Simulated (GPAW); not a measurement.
Crystal: Pt.

```
Pt
1.0
    -1.58422    1.58422    1.58422
     1.58422   -1.58422    1.58422
     1.58422    1.58422   -1.58422
Pt
1
Direct
  0.00000 0.00000 0.00000
```

This isn't the form of Pt at room conditions, which is fcc.

```yaml
Program: GPAW 26.7.0
Task: relaxation of cell and atoms
Functional: PBEsol
Dispersion: D4
Potentials_or_basis: PAW data sets generated in the run's folder for this functional
Cutoff: 600 eV
Basis: pw
k_mesh: 12 × 12 × 12
Occupations: fermi-dirac, width 0.05 eV
Spin: no spin polarisation
```

At the start: pressure -15.4 GPa; volume 15.90 Å³/atom.

Problem. Where does the relaxation end?

Solution. Over 3 steps the energy falls by 49.9 meV/atom and the volume is 14.94 Å³/atom (-6.1 %); space group Im-3m (No. 229, to 0.05 Å).

The path:
```tsv
step	energy change (eV)	largest force (eV/Å)	pressure (GPa)	volume (Å³)
1	0.0000	0.0000	-15.40	15.90
2	-0.0498	0.0000	0.78	14.90
3	-0.0499	0.0000	-0.08	14.94
```

Final structure:
```yaml
crystal:
  lattice:
    - [-1.55152, 1.55152, 1.55152]
    - [1.55152, -1.55152, 1.55152]
    - [1.55152, 1.55152, -1.55152]
  atoms:
    - { symbol: Pt, position: [0.00000, 0.00000, 0.00000] }
```

Caveat: the real-space grid changes only in steps as the cell moves; pairwise dispersion overbinds metals, which lowers pressure and volume.

Time and hardware: the PBEsol+D4 cell relaxation behind this took 15 s of wall time on one thread of AMD EPYC 9R45 (Zen 5). The host was shared, so the time is rough.
